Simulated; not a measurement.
# Magnetic order of Sr₂MnO₄ at several levels

```yaml
crystal:
  lattice:
    - [-3.78700, 3.78700, 12.49600]
    - [1.89350, -1.89350, 6.24800]
    - [1.89350, 1.89350, -6.24800]
  atoms:
    - { symbol: Sr, position: [0.17800, 0.35600, 0.00000] }
    - { symbol: Sr, position: [0.32200, 0.64400, 0.00000] }
    - { symbol: Mn, position: [0.00000, 0.00000, 0.00000] }
    - { symbol: O, position: [0.25000, 0.00000, 0.50000] }
    - { symbol: O, position: [0.00000, 0.50000, 0.50000] }
    - { symbol: O, position: [0.07850, 0.15700, 0.00000] }
    - { symbol: O, position: [0.42150, 0.84300, 0.00000] }
    - { symbol: Sr, position: [0.67800, 0.35600, 0.00000] }
    - { symbol: Sr, position: [0.82200, 0.64400, 0.00000] }
    - { symbol: Mn, position: [0.50000, 0.00000, 0.00000] }
    - { symbol: O, position: [0.75000, 0.00000, 0.50000] }
    - { symbol: O, position: [0.50000, 0.50000, 0.50000] }
    - { symbol: O, position: [0.57850, 0.15700, 0.00000] }
    - { symbol: O, position: [0.92150, 0.84300, 0.00000] }
```

The same starts (parallel, antiparallel patterns that fit this cell, and no moments) were run with plane-wave PAW DFT (atoms fixed, collinear spin, no spin-orbit coupling; 4×8×8 Γ-centred mesh, fermi-dirac occupations of width 0.050 eV) at these levels: PBE, 420 eV; PBE with U_eff = 4.0 eV on Mn d (all-electron-ortho-atomic projectors), 420 eV.

How do order, exchange and moments depend on the level?

The runs give, at zero smearing:

| level | lowest state | mean moment on Mn (μB) | parallel less best compensated antiparallel (meV per Mn) | gain over no moments (meV per Mn) |
| --- | --- | --- | --- | --- |
| PBE | antiparallel, compensated | 2.29 | +66 | 1131 |
| PBE + U | antiparallel, compensated | 2.61 | +33 | 2861 |

Site moments are taken in small spheres that don't touch (radius about 0.4 of the atom's shortest bond), so those of the magnetic atoms read low. Both levels favour antiparallel moments: the difference runs from +33 to +66 meV per Mn. The moment grows from 2.29 μB under PBE to 2.61 μB under PBE + U.

The cell is that of a Crystallography Open Database entry, unchanged but doubled along one cell vector so that moments can oppose.

Caveats: only orders that fit this cell were tried, so the true order may need a larger cell or canted moments; atoms and cell are held at the entry's values; differences under about 5 meV per magnetic atom weren't tested against a denser mesh or another U, and are taken as unresolved; the U is a value in common use, not computed for this crystal; the state without moments isn't the paramagnet, so the last column is no ordering energy, and a U inflates it.
